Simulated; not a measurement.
# W2N: a strain scan

Aim: for W2N, strain the cell along the Voigt pattern (1, -1, 0, 0, 0, 0).

Program: an electronic-structure code. Level of theory: DFT PBE, scalar-relativistic, plane waves, PAW. These are calculated values, not measurements.

3 further runs of the same task are left out: 1 that didn't finish, 2 set aside as unsound or not needed. Runs told in other sessions of the task aren't counted.

## 1. The system as given

It takes space group P-3m1 (No. 164, trigonal). Conventional cell: a = 2.833 Å, b = 2.833 Å, c = 17.590 Å, α = 90.00°, β = 90.00°, γ = 120.00°. W (site symmetry 3m) has 3 N at 2.10 Å in its first shell of neighbours. W (site symmetry 3m) is surrounded by 1 N at 1.97 Å. W (site symmetry 3m) has 3 N at 2.19 Å in its first shell of neighbours. Around N (site symmetry -3m) lie 6 W at 2.19 Å. N (site symmetry 3m) has 4 W at 1.97 to 2.10 Å in its first shell of neighbours.

Structure file:

```xyz
9
Lattice="2.8327 0.0000 0.0000 -1.4164 2.4532 0.0000 0.0000 0.0000 17.5896" Properties=species:S:1:pos:R:3 pbc="T T T"
W     0.0000    0.0000    1.3345
W     0.0000    0.0000   16.2552
W     0.0000    1.6355    4.6137
W     1.4164    0.8177   12.9760
W     0.0000    1.6355    7.3422
W     1.4164    0.8177   10.2474
N     0.0000    0.0000    8.7948
N     0.0000    1.6355    2.6453
N     1.4164    0.8177   14.9443
```

It goes back to an entry of the Materials Project, which need not be the stable form.

It is the result of an earlier relaxation at this level (volume 13.58 Å³/atom; gap on the mesh: none (metal)).

## 2. Zero of energy

Reference values: F = -63456.3215 eV; pressure 0.18 GPa; largest force 0.072 eV/Å; gap on the mesh none (metal). It was computed beforehand with the settings of the runs below.

## 3. The scan: a strain scan

The cell is strained by ε times the Voigt pattern (1, -1, 0, 0, 0, 0) (xx, yy, zz, yz, xz, xy; engineering shear), with fractional coordinates fixed (clamped ions). The stress on the pattern is the sum of the stress components weighted by it, tension positive.

## 4. At ε = -0.0400

Input file input.yaml:

```yaml
crystal:
  lattice:
    - [2.7194326527, 0.0, 0.0]
    - [-1.3597163264, 2.5513559079, 0.0]
    - [0.0, 0.0, 17.5896328176]
  atoms:
    - { symbol: W, position: [0.0, 0.0, 0.0758675264] }
    - { symbol: W, position: [0.0, 0.0, 0.9241324736] }
    - { symbol: W, position: [0.3333333333, 0.6666666667, 0.2622945113] }
    - { symbol: W, position: [0.6666666667, 0.3333333333, 0.7377054887] }
    - { symbol: W, position: [0.3333333333, 0.6666666667, 0.4174160774] }
    - { symbol: W, position: [0.6666666667, 0.3333333333, 0.5825839226] }
    - { symbol: "N", position: [0.0, 0.0, 0.5] }
    - { symbol: "N", position: [0.3333333333, 0.6666666667, 0.1503914905] }
    - { symbol: "N", position: [0.6666666667, 0.3333333333, 0.8496085095] }
basis:
  ecutwfc: 420
kpoints:
  mp_grid: { grid: [18, 18, 4] }
hamiltonian:
  xc: pbe
scf:
  occupations: { method: gaussian, width: 0.15 }
output:
  forces: true
  stress: true
  eigenvalues: true
```

Started as:

```sh
$ dft run input.yaml --threads 2 --pin off --max-ram 5120MiB --backend cpu --events-out ev --progress --plain --runs-dir out
```

Standard output, shortened:

```text
Warning: RAYON_NUM_THREADS=2 ignored (pool sized by the plan → 2); use --threads N
[...]
Pseudopotentials: kind: paw
Pseudopotential: W, paw, valence charge 14, recommended cutoff 420 eV (normal), W.paw
Pseudopotential: N, paw, valence charge 5, recommended cutoff 420 eV (normal), N.paw
Functional definition: PBE
[...]
Crystal: 9 atoms, lattice volume = 122.041 Å³
Basis set: ecut = 420 eV, 2375 PW (Γ), exchange–correlation on 40×40×240 points (8 copies of the dense FFT grid, shifted against one another)
Bands: 60, of which v1, the nominal top of the filled ones, is band 50 counted from 1 (49 counted from 0)
Symmetry: 4 space group operations
Space group: C2/m (ITA 12), of the structure as read, at distance tolerance 5.0e-5 Å
k-points: 353 of 1296
[...]
SCF iter   1: F=—  HF=-63456.497491 eV  |F-HF|=—  |Δ(HF+E_count)|=         —  Δρ=2.56e-2  dr2=7.17e0  ethr=1.77e-3  ⟨swp⟩=4.8  Hψ=79449  notcnv=0
[...]
SCF iter   8: F=-63456.129251 eV  HF=-63456.129251 eV  |F-HF|=5.98e-8  |Δ(HF+E_count)|=   4.27e-8  Δρ=6.98e-6  dr2=9.58e-8  ethr=1.01e-10  ⟨swp⟩=11.5  Hψ=94349  notcnv=0
[...]
SCF converged after 8 iterations
Free energy (F): -63456.129251 eV
[...]
E sigma→0 (E₀):  -63456.093216 eV
Entropy (-TS):   -0.072070 eV (-8.008 meV/atom)
Fermi energy:    19.198659 eV
[...]
--- Forces (eV/Å), atoms counted from 1 ---
  atom   1  W     -0.00000000     0.71044353    -0.06367471
  atom   2  W      0.00000000    -0.71044353     0.06367471
  atom   3  W     -0.00000000     0.10659344    -0.08887109
  atom   4  W      0.00000000    -0.10659344     0.08887109
  atom   5  W      0.00000000    -0.24687120     0.10361004
  atom   6  W     -0.00000000     0.24687120    -0.10361004
  atom   7  N     -0.00000000     0.00000000     0.00000000
  atom   8  N      0.00000000    -0.54613033     0.02884520
[...]
--- Stress (GPa, compression-positive) ---
        9.204766       0.000000       0.000000
        0.000000      -4.268114      -1.132804
        0.000000      -1.132804      -0.329317
  P = ⅓ Tr σ = 1.5358 GPa (15.358 kbar)
--- Band table (eV; the first three rows and the last of 353) ---
[...]
```

Wall time 74 s (2 threads of Arm Neoverse V2, shared host); peak memory 1.6 GiB.

## 5. Point ε = 0.0300

Changes to input.yaml since step 4:

```diff
@@ -2,4 +2,4 @@
   lattice:
-    - [2.7194326527, 0.0, 0.0]
-    - [-1.3597163264, 2.5513559079, 0.0]
+    - [2.917724617, 0.0, 0.0]
+    - [-1.4588623085, 2.3796300295, 0.0]
     - [0.0, 0.0, 17.5896328176]
```

Started as:

```sh
$ dft run input.yaml --threads 2 --pin off --max-ram 5120MiB --backend cpu --events-out ev --progress --plain --runs-dir out
```

Standard output, shortened:

```text
Warning: RAYON_NUM_THREADS=2 ignored (pool sized by the plan → 2); use --threads N
[...]
[... 4 set-up lines as earlier in the session ...]
[...]
Crystal: 9 atoms, lattice volume = 122.127 Å³
Basis set: ecut = 420 eV, 2389 PW (Γ), exchange–correlation on 40×40×240 points (8 copies of the dense FFT grid, shifted against one another)
Bands: 60, of which v1, the nominal top of the filled ones, is band 50 counted from 1 (49 counted from 0)
[... 2 set-up lines as earlier in the session ...]
k-points: 353 of 1296
[...]
SCF iter   1: F=—  HF=-63456.614745 eV  |F-HF|=—  |Δ(HF+E_count)|=         —  Δρ=2.64e-2  dr2=7.72e0  ethr=1.77e-3  ⟨swp⟩=4.8  Hψ=79340  notcnv=0
[...]
SCF converged after 9 iterations
Free energy (F): -63456.226919 eV
[...]
E sigma→0 (E₀):  -63456.191559 eV
Entropy (-TS):   -0.070721 eV (-7.858 meV/atom)
Fermi energy:    19.175953 eV
[...]
--- Forces (eV/Å), atoms counted from 1 ---
  atom   1  W      0.00000000    -0.58900961    -0.07392924
  atom   2  W      0.00000000     0.58900961     0.07392924
  atom   3  W      0.00000000    -0.10660466    -0.08003159
  atom   4  W      0.00000000     0.10660466     0.08003159
  atom   5  W      0.00000000     0.20642613     0.05966214
  atom   6  W      0.00000000    -0.20642613    -0.05966214
  atom   7  N      0.00000000     0.00000000     0.00000000
  atom   8  N      0.00000000     0.49966642     0.03719947
[...]
--- Stress (GPa, compression-positive) ---
       -2.630176       0.000000       0.000000
        0.000000       5.331216       1.020236
        0.000000       1.020236      -0.040787
  P = ⅓ Tr σ = 0.8868 GPa (8.868 kbar)
--- Band table (eV; the first three rows and the last of 353) ---
[...]
```

Run time: 79 s. Hardware: 2 threads of Arm Neoverse V2, shared host; peak memory 1.6 GiB.

## 6. Point ε = -0.0200

Changes to input.yaml since step 5:

```diff
@@ -2,4 +2,4 @@
   lattice:
-    - [2.917724617, 0.0, 0.0]
-    - [-1.4588623085, 2.3796300295, 0.0]
+    - [2.7760874997, 0.0, 0.0]
+    - [-1.3880437498, 2.5022913712, 0.0]
     - [0.0, 0.0, 17.5896328176]
```

Started as:

```sh
$ dft run input.yaml --threads 2 --pin off --max-ram 5120MiB --backend cpu --events-out ev --progress --plain --runs-dir out
```

Standard output, shortened:

```text
[...]
SCF converged after 9 iterations
Free energy (F): -63456.274838 eV
[...]
E sigma→0 (E₀):  -63456.239046 eV
Entropy (-TS):   -0.071584 eV (-7.954 meV/atom)
Fermi energy:    19.169870 eV
[...]
--- Forces (eV/Å), atoms counted from 1 ---
  atom   1  W      0.00000000     0.36544482    -0.02071540
  atom   2  W     -0.00000000    -0.36544482     0.02071540
  atom   3  W      0.00000000     0.06482580    -0.05762251
  atom   4  W     -0.00000000    -0.06482580     0.05762251
  atom   5  W     -0.00000000    -0.13242430     0.07229847
  atom   6  W      0.00000000     0.13242430    -0.07229847
  atom   7  N      0.00000000     0.00000000     0.00000000
  atom   8  N     -0.00000000    -0.28669552    -0.00304730
[...]
--- Stress (GPa, compression-positive) ---
        3.732879      -0.000000      -0.000000
       -0.000000      -2.310707      -0.571080
       -0.000000      -0.571080       0.194023
  P = ⅓ Tr σ = 0.5387 GPa (5.387 kbar)
--- Band table (eV; the first three rows and the last of 353) ---
[...]
```

Wall time 78 s (2 threads of Arm Neoverse V2, shared host); peak memory 1.6 GiB.

## 7. Changing settings: accuracy medium

Changes to input.yaml since step 6:

```diff
@@ -25,3 +25,4 @@
   forces: true
+  eigenvalues: true
   stress: true
-  eigenvalues: true
+accuracy: medium
```

Started as:

```sh
$ dft run input.yaml --threads 2 --pin off --max-ram 5120MiB --backend cpu --events-out ev --progress --plain --runs-dir out
```

Standard output, shortened:

```text
Warning: RAYON_NUM_THREADS=2 ignored (pool sized by the plan → 2); use --threads N
[...]
[... 4 set-up lines as earlier in the session ...]
[...]
Crystal: 9 atoms, lattice volume = 122.188 Å³
Basis set: ecut = 420 eV, 2395 PW (Γ), exchange–correlation on 40×40×240 points (8 copies of the dense FFT grid, shifted against one another)
Bands: 60, of which v1, the nominal top of the filled ones, is band 50 counted from 1 (49 counted from 0)
[... 2 set-up lines as earlier in the session ...]
k-points: 353 of 1296
[...]
SCF iter   1: F=—  HF=-63456.654921 eV  |F-HF|=—  |Δ(HF+E_count)|=         —  Δρ=2.62e-2  dr2=7.66e0  ethr=1.77e-3  ⟨swp⟩=4.7  Hψ=79447  notcnv=0
[...]
SCF converged after 9 iterations
Free energy (F): -63456.274838 eV
[...]
E sigma→0 (E₀):  -63456.239046 eV
Entropy (-TS):   -0.071584 eV (-7.954 meV/atom)
Fermi energy:    19.169870 eV
[...]
--- Forces (eV/Å), atoms counted from 1 ---
  atom   1  W      0.00000000     0.36544482    -0.02071540
  atom   2  W     -0.00000000    -0.36544482     0.02071540
  atom   3  W      0.00000000     0.06482580    -0.05762251
  atom   4  W     -0.00000000    -0.06482580     0.05762251
  atom   5  W     -0.00000000    -0.13242430     0.07229847
  atom   6  W      0.00000000     0.13242430    -0.07229847
  atom   7  N      0.00000000     0.00000000     0.00000000
  atom   8  N     -0.00000000    -0.28669552    -0.00304730
[...]
--- Stress (GPa, compression-positive) ---
        3.732879      -0.000000      -0.000000
       -0.000000      -2.310707      -0.571080
       -0.000000      -0.571080       0.194023
  P = ⅓ Tr σ = 0.5387 GPa (5.387 kbar)
--- Band table (eV; the first three rows and the last of 353) ---
[...]
```

Wall time 77 s (2 threads of Arm Neoverse V2, shared host); peak memory 1.7 GiB.

```tsv
run	ending	energy change	pressure (GPa)	gap (eV)	force (eV/Å)	cycles	time
step 6	converged	0	0.5	0.00	0.37	9	78 s
variant	converged	0.0 meV/atom	0.5	0.00	0.37	9	77 s
```

The changed keys (accuracy) make no visible difference here (energy 0.0 meV/atom).

## 8. Point ε = 0.0100

Changes to input.yaml since step 6:

```diff
@@ -2,4 +2,4 @@
   lattice:
-    - [2.7760874997, 0.0, 0.0]
-    - [-1.3880437498, 2.5022913712, 0.0]
+    - [2.86106977, 0.0, 0.0]
+    - [-1.430534885, 2.4286945662, 0.0]
     - [0.0, 0.0, 17.5896328176]
@@ -27 +27,5 @@
   eigenvalues: true
+  write_density: true
+  write_potential: true
+  elf: true
+  volumetric_format: npy
```

Started as:

```sh
$ dft run input.yaml --threads 2 --pin off --max-ram 5120MiB --backend cpu --events-out ev --progress --plain --runs-dir out
```

Standard output, shortened:

```text
Warning: RAYON_NUM_THREADS=2 ignored (pool sized by the plan → 2); use --threads N
[...]
[... 4 set-up lines as earlier in the session ...]
[...]
Crystal: 9 atoms, lattice volume = 122.224 Å³
Basis set: ecut = 420 eV, 2407 PW (Γ), exchange–correlation on 40×40×240 points (8 copies of the dense FFT grid, shifted against one another)
Bands: 60, of which v1, the nominal top of the filled ones, is band 50 counted from 1 (49 counted from 0)
[... 2 set-up lines as earlier in the session ...]
k-points: 353 of 1296
[...]
SCF iter   1: F=—  HF=-63456.685007 eV  |F-HF|=—  |Δ(HF+E_count)|=         —  Δρ=2.62e-2  dr2=7.75e0  ethr=1.77e-3  ⟨swp⟩=4.8  Hψ=79499  notcnv=0
[...]
SCF converged after 9 iterations
Free energy (F): -63456.310486 eV
[...]
E sigma→0 (E₀):  -63456.275541 eV
Entropy (-TS):   -0.069891 eV (-7.766 meV/atom)
Fermi energy:    19.156590 eV
[...]
--- Forces (eV/Å), atoms counted from 1 ---
  atom   1  W     -0.00000000    -0.18892166    -0.01063536
  atom   2  W      0.00000000     0.18892166     0.01063536
  atom   3  W      0.00000000    -0.03668523    -0.05995557
  atom   4  W     -0.00000000     0.03668523     0.05995557
  atom   5  W      0.00000000     0.06465584     0.06769734
  atom   6  W     -0.00000000    -0.06465584    -0.06769734
  atom   7  N     -0.00000000     0.00000000     0.00000000
  atom   8  N     -0.00000000     0.15359569    -0.00665119
[...]
--- Stress (GPa, compression-positive) ---
       -1.191073       0.000000       0.000000
        0.000000       1.699021       0.319261
        0.000000       0.319261       0.298806
  P = ⅓ Tr σ = 0.2689 GPa (2.689 kbar)
--- Band table (eV; the first three rows and the last of 353) ---
[...]
```

Run time: 1.8 min. Hardware: 2 threads of Arm Neoverse V2, shared host; peak memory 1.6 GiB.

The maps below are laid out on this run's own conventional cell (a, b, c = 4.857, 2.861, 17.590 Å).

Density in a lattice plane of the grid's cell (edges 4.86 and 17.59 Å, at 0.000 of the third edge), which holds W and N.

Ten even steps from '0' (0.09 e/Å³) to '9' (5.19 e/Å³):
```
910001
910012
000161
000020
000292
000050
000000
000292
100181
610001
118100
029200
000000
005000
029200
002000
016100
921001
910001
000000
```
Columns run along the first of these edges and rows up along the second, over one cell in 6 and 20 even steps from the bottom left corner. Atoms in the plane (fractional): W at (0.00, 0.08), W at (0.00, 0.92), W at (0.33, 0.26), W at (0.67, 0.74), W at (0.33, 0.42), W at (0.67, 0.58), N at (0.00, 0.50), N at (0.33, 0.15), N at (0.67, 0.85).

ELF in the same plane.

Ten even steps from ' ' (0.00) to '@' (0.75):
```
%%--##==++==
%%==++==##--
....  @@  @@
....::--**--
##++##**::**
++==++::@@::
========**==
++++##++++**
##--==::@@::
  @@......@@
##::@@::==--
++**++++##++
====**======
++::@@::++==
##**::**##++
..--**--::..
..@@  @@  ..
%%--##==++==
%%==++==##--
%%++======++
```
Columns run along the first of these edges and rows up along the second, over one cell in 6 and 20 even steps from the bottom left corner. Atoms in the plane (fractional): W at (0.00, 0.08), W at (0.00, 0.92), W at (0.33, 0.26), W at (0.67, 0.74), W at (0.33, 0.42), W at (0.67, 0.58), N at (0.00, 0.50), N at (0.33, 0.15), N at (0.67, 0.85).

Both are smooth fields of the valence electrons: close to the nuclei they are not physical.

Outside the cores ELF peaks at 0.85 in the shell around N, 0.6 Å from N; 0.83 on the N–W line, 0.7 Å from N; 0.66 on the W–W line, 1.3 Å from W.

## 9. Point ε = 0.0400

Changes to input.yaml since step 8:

```diff
@@ -2,4 +2,4 @@
   lattice:
-    - [2.86106977, 0.0, 0.0]
-    - [-1.430534885, 2.4286945662, 0.0]
+    - [2.9460520404, 0.0, 0.0]
+    - [-1.4730260202, 2.3550977611, 0.0]
     - [0.0, 0.0, 17.5896328176]
@@ -27,5 +27 @@
   eigenvalues: true
-  write_density: true
-  write_potential: true
-  elf: true
-  volumetric_format: npy
```

Started as:

```sh
$ dft run input.yaml --threads 2 --pin off --max-ram 5120MiB --backend cpu --events-out ev --progress --plain --runs-dir out
```

Standard output, shortened:

```text
Warning: RAYON_NUM_THREADS=2 ignored (pool sized by the plan → 2); use --threads N
[...]
[... 4 set-up lines as earlier in the session ...]
[...]
Crystal: 9 atoms, lattice volume = 122.041 Å³
Basis set: ecut = 420 eV, 2393 PW (Γ), exchange–correlation on 40×40×240 points (8 copies of the dense FFT grid, shifted against one another)
Bands: 60, of which v1, the nominal top of the filled ones, is band 50 counted from 1 (49 counted from 0)
[... 2 set-up lines as earlier in the session ...]
k-points: 353 of 1296
[...]
SCF iter   1: F=—  HF=-63456.543440 eV  |F-HF|=—  |Δ(HF+E_count)|=         —  Δρ=2.63e-2  dr2=7.67e0  ethr=1.77e-3  ⟨swp⟩=4.8  Hψ=79334  notcnv=0
[...]
SCF converged after 9 iterations
Free energy (F): -63456.154629 eV
[...]
E sigma→0 (E₀):  -63456.118562 eV
Entropy (-TS):   -0.072133 eV (-8.015 meV/atom)
Fermi energy:    19.184582 eV
[...]
--- Forces (eV/Å), atoms counted from 1 ---
  atom   1  W      0.00000000    -0.78533558    -0.12001150
  atom   2  W      0.00000000     0.78533558     0.12001150
  atom   3  W      0.00000000    -0.14024335    -0.10449648
  atom   4  W      0.00000000     0.14024335     0.10449648
  atom   5  W      0.00000000     0.29525587     0.04571124
  atom   6  W      0.00000000    -0.29525587    -0.04571124
  atom   7  N      0.00000000     0.00000000     0.00000000
  atom   8  N      0.00000000     0.67750934     0.07915305
[...]
--- Stress (GPa, compression-positive) ---
       -3.160807       0.000000       0.000000
        0.000000       7.593708       1.308829
        0.000000       1.308829      -0.256502
  P = ⅓ Tr σ = 1.3921 GPa (13.921 kbar)
--- Band table (eV; the first three rows and the last of 353) ---
[...]
```

It took 78 s on 2 threads of Arm Neoverse V2, shared host; peak memory 1.6 GiB.

## 10. The scan collected

The scan, with free energies counted from the undisturbed cell:

```tsv
ε	ΔE (meV/atom)	stress on the pattern (GPa)	pressure (GPa)
-0.0400	21.4	-13.47	1.5
-0.0200	5.2	-6.04	0.5
0.0000	0.0	0.00	0.2
0.0100	1.2	2.89	0.3
0.0300	10.5	7.96	0.9
0.0400	18.5	10.75	1.4
```

## 11. Outcome

| quantity | value |
| --- | --- |
| slope of the stress at ε = 0, from the points at -0.0200, 0 and 0.0100 | 293 GPa |
| step 7, run with accuracy medium (against step 6) | 0.0 meV/atom |

The slope of the stress at zero strain, 293 GPa, estimates C11 + C22 − 2 C12 with clamped ions in this Cartesian frame; letting the atoms relax could not make it stiffer. No sampled point lies below the undisturbed cell. Spin-orbit coupling is left out for W. Spin polarisation is off in the runs that give these values; a magnetic solution could lie lower.
